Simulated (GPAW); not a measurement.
Pt:

```xyz
1
Lattice="0.0000 1.9609 1.9609 1.9609 0.0000 1.9609 1.9609 1.9609 0.0000" Properties=species:S:1:pos:R:3 pbc="T T T"
Pt    0.0000    0.0000    0.0000
```

```yaml
Program: GPAW 26.7.0
Task: relaxation of cell and atoms
Functional: revPBE
Potentials_or_basis: the program's PAW data sets (release 1.2.1) made for this functional
Cutoff: 600 eV
Basis: pw
k_mesh: 12 × 12 × 12
Occupations: fermi-dirac, width 0.05 eV
Spin: no spin polarisation
```

At the start: pressure 13.2 GPa; volume 15.08 Å³/atom.

Task: How do energy, volume and symmetry change on relaxing?

Result: Over 3 steps the energy falls by 29.6 meV/atom and the volume is 15.85 Å³/atom (+5.1 %); space group Fm-3m (No. 225, to 0.05 Å).

Step by step:
```csv
step,energy change (eV),largest force (eV/Å),pressure (GPa),volume (Å³)
1,0.0000,0.0000,13.20,15.08
2,-0.0295,0.0000,-0.85,15.90
3,-0.0296,0.0000,-0.07,15.85
```

Final structure:
```
Pt
1.0
     0.00000    1.99376    1.99376
     1.99376    0.00000    1.99376
     1.99376    1.99376    0.00000
Pt
1
Direct
  0.00000 0.00000 0.00000
```

Caveat: the real-space grid changes only in steps as the cell moves.

Run time: the revPBE cell relaxation behind this needed 30 s of wall time on one thread of Arm Neoverse V1. The host was shared, so the time is rough.
